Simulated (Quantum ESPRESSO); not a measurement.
Runs of Quantum ESPRESSO 7.5 on YSb. Symmetry: Fm-3m, No. 225, cubic system. The conventional cell has a = 6.190 Å, b = 6.190 Å, c = 6.190 Å, α = 90.00°, β = 90.00°, γ = 90.00°. Around Sb (site symmetry m-3m) lie 6 Y at 3.10 Å. Around Y (site symmetry m-3m) lie 6 Sb at 3.10 Å. 

```tsv
task	level	potentials or basis	cell	k mesh	cutoff (eV)	SCF threshold	form of the LDA correlation	symmetry	gap on the mesh (eV)	pressure (GPa)
single point	PBEsol	GBRV 1.5 PBEsol	atoms moved at random, drawn with an rms of 0.05 Å	8 × 8 × 8	612	4e-10 Ry	-	-	none	-2.2
band structure	r2SCAN	SG15 PBE 1.2	as given	6 × 6 × 6	952	1e-08 Ry	-	off	none	-0.7
band structure	LDA	GBRV 1.5 LDA	as given	8 × 8 × 8	612	4e-10 Ry	PZ81	-	none	-4.0
single point	PBEsol	GBRV 1.5 PBEsol	as given	8 × 8 × 8	612	4e-10 Ry	-	-	none	(a)
```

Alike in all rows: no spin polarisation; smearing fermi-dirac 0.05 eV.

Estimate the missing entries.

(a) -2.3.

Caveats: spin-orbit coupling is left out, which moves the levels of the heavy elements (some runs); the potentials were made for another functional, which shifts forces and pressure (some runs).

A k mesh can miss the band edges, and the runs leave out spin-orbit coupling on Sb, Y.

A gap of «none» marks a metal or a gap under the smearing width.

Wall-clock times with 2 atoms in the input: LDA band structure, 42 s on 2 MPI ranks; PBEsol single point (2 runs), 18 to 95 s each on 2 MPI ranks; r2SCAN band structure, 2.8 min on 4 MPI ranks. They ran on Arm Neoverse V1 or Arm Neoverse V2. Each time covers all that its run computed. The hosts were shared, so the times are rough.
